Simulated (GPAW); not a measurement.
SiC (Moissanite 3C):

```xyz
2
Lattice="3.0816 0.0000 0.0000 1.5408 2.6687 0.0000 1.5408 0.8896 2.5161" Properties=species:S:1:pos:R:3 pbc="T T T"
Si    0.0000    0.0000    0.0000
C     4.6224    2.6687    1.8871
```

Base run:

| Item | Value |
| --- | --- |
| Program | GPAW 26.7.0 |
| Functional | revTPSS |
| Potentials or basis | GPAW PAW data sets (gpaw-data 1.2.1) |
| Cutoff | 800 eV |
| Basis | pw |
| k mesh | 10 × 10 × 10 |
| Occupations | fermi-dirac, width 0.05 eV |
| Spin | no spin polarisation |

Its results: band gap on the k mesh 1.21 eV, indirect (least direct gap 4.44 eV).

The run is repeated on the same cell with these changes: functional from revTPSS to BEEF-vdW. What comes out?

Band gap on the k mesh 1.56 eV, indirect (least direct gap 4.73 eV).

Not every run made on this cell is shown here.

Wall time of the runs with 2 atoms in the input: BEEF-vdW band structure, 30 s on one thread of Arm Neoverse V1; revTPSS band structure, 88 s on one thread of Arm Neoverse V2. This isn't a like-for-like benchmark. The hosts were shared with other jobs, which can slow a run.
